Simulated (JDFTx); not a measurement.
# Si: single point with LDA

Si:

```
Si
1.0
    -0.05735    2.72496    2.66440
     2.68527   -0.07610    2.68315
     2.66461    2.72306   -0.05545
Si
2
Cartesian
  2.6463 2.6860 2.6460
  3.9694 4.0289 3.9691
```

The cell isn't the ideal one: cell strained at random at fixed volume.

```json
{
  "Program": "JDFTx 1.7.0 (patched build)",
  "Task": "single point",
  "Functional": "LDA",
  "Potentials or basis": "PseudoDojo-SR-LDA-0.4.1-standard with smoothed tails",
  "Cutoff": "435 eV",
  "Density cutoff": "3483 eV",
  "k mesh": "8 × 8 × 8",
  "Occupations": "gaussian, width 0.01 eV",
  "Spin": "no spin polarisation",
  "Local potential set to -Z/r beyond": "6 bohr",
  "Bands": "9",
  "Density cutoff over wavefunction cutoff": "8",
  "Max SCF steps": "100",
  "SCF threshold on the energy": "1e-09 Ha",
  "Solver of the electrons": "scf",
  "Further solve for the empty bands": "yes"
}
```

* Pressure: -2.4 GPa
* Largest force: 0.405 eV/Å
* Band gap on the k mesh: 0.35 eV, indirect (least direct gap 2.19 eV)

Forces in eV/Å, atoms in the order of the input:
```
Si  -0.259 -0.156 -0.270
Si   0.259  0.156  0.270
```

Stress tensor (GPa, compression positive):
```
-1.67  2.86  1.50
 2.86 -3.80  2.73
 1.50  2.73 -1.60
```

Levels at points of the mesh, in eV from the valence-band top:
| k point | band 1 | band 2 | band 3 | band 4 | band 5 | band 6 |
| --- | --- | --- | --- | --- | --- | --- |
| (0.00, 0.00, 0.00) | -11.98 | -0.17 | -0.03 | 0.00 | 2.19 | 2.33 |
| (0.00, 0.00, 0.50) | -9.70 | -7.01 | -1.32 | -1.12 | 1.35 | 3.03 |
| (0.00, 0.50, 0.00) | -9.80 | -6.99 | -1.26 | -1.04 | 1.53 | 3.21 |
| (0.00, 0.50, 0.50) | -7.94 | -7.71 | -3.09 | -2.80 | 0.36 | 0.67 |
| (0.50, 0.00, 0.00) | -9.71 | -7.01 | -1.32 | -1.11 | 1.37 | 3.04 |
| (0.50, 0.00, 0.50) | -8.01 | -7.89 | -2.86 | -2.70 | 0.60 | 0.77 |
| (0.50, 0.50, 0.00) | -7.94 | -7.70 | -3.10 | -2.80 | 0.35 | 0.67 |
| (0.50, 0.50, 0.50) | -9.43 | -7.08 | -1.51 | -1.32 | 0.99 | 3.02 |

It took 59 s on 1 thread of Intel(R) Xeon(R) 6975P-C (Granite Rapids), on a shared host, peak memory 0.19 GiB.

Caveat: the empty levels aren't tightly converged. A k mesh can miss the band edges.
